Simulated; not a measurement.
NbAs$_{2}$ (space group C2/m) relaxed with several functionals (plane waves to 420 eV, scalar-relativistic PAW, no spin-orbit coupling, symmetry kept). The database cell has 17.89 Å³/atom; its temperature or method isn't stated, so the comparison with it is no error of the functional. No moments.

| functional | conventional cell | V (Å³/atom) | against the database cell (%) | gap on mesh (eV) | largest moment (μB) |
| --- | --- | --- | --- | --- | --- |
| PBE | a = 9.435 Å, b = 3.411 Å, c = 7.868 Å, α = 90.00°, β = 119.40°, γ = 90.00° | 18.38 | 2.7 | 0.00 | 0.00 |
| PBEsol | a = 9.333 Å, b = 3.361 Å, c = 7.773 Å, α = 90.00°, β = 119.38°, γ = 90.00° | 17.71 | -1.0 | 0.00 | 0.00 |

Of two of the runs behind this, the shorter needed 90 s of wall time and the longer 13 min, on 1 to 2 threads of AMD EPYC (Zen 3) or Intel Xeon 6975P-C (Granite Rapids). Shared hosts; development build.
